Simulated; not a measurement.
**SiP2O7: field gradients at two levels of theory**

Cell: a computed structure from the Materials Project (it need not be an observed phase), its atoms then relaxed with PBE in this cell.

Space group P6_3/m (No. 176); a = 4.7133, c = 11.9971 Å, γ = 120.00°.

```
site  Wyckoff  site symmetry       x       y       z
  Si       2b           -3..  0.0000  0.0000  0.5000
   P       4f            3..  0.6667  0.3333  0.3804
  O7      12i              1  0.2731  0.3285  0.5867
 O11       2d           -6..  0.6667  0.3333  0.2500
```

One atom of each set is listed.

First run. Method: Kohn–Sham DFT, PBE, plane waves and PAW, scalar-relativistic, 420 eV cutoff, Γ-centred 6×6×2 k-points, Fermi–Dirac smearing 0.02 eV.

```
site  V_zz (10²¹ V/m²)     η
  Si              0.17  0.00
   P              4.16  0.00
  O7             12.17  0.30
 O11             16.08  0.00
```

Second run. The same atoms and settings, except that the functional is r2SCAN and the cutoff is 500 eV.

Question: Given the first result, estimate the second.

Answer: 

```tsv
site	V_zz	η	change of V_zz
Si	0.17	0.00	0.00
P	4.35	0.00	+0.19
O7	12.33	0.30	+0.16
O11	16.34	0.00	+0.26
```

The largest change of V_zz is on O11, from 16.08 to 16.34. In per cent, |V_zz| changes by +5 on P, +1 to +2 on O (all sites that start above 0.5).

For the first run: At this cell the principal stresses reach 6 GPa in size with PBE, which can matter for small gradients.
For the second run: The largest force is 0.5 eV/Å, so the atoms aren't at the calculated equilibrium and relaxing them would move these values.

Of two timed runs behind this (inputs of 20 atoms), the shorter took 38 s of wall time and the longer 50 s, on one thread of Intel Xeon Platinum 8488C (Sapphire Rapids). Launch command: `dft run input.yaml --threads 1 --pin off --max-ram 2560MiB --backend cpu --events-out ev --progress --plain --runs-dir out`. The hosts were shared with other jobs. The program was a development build.
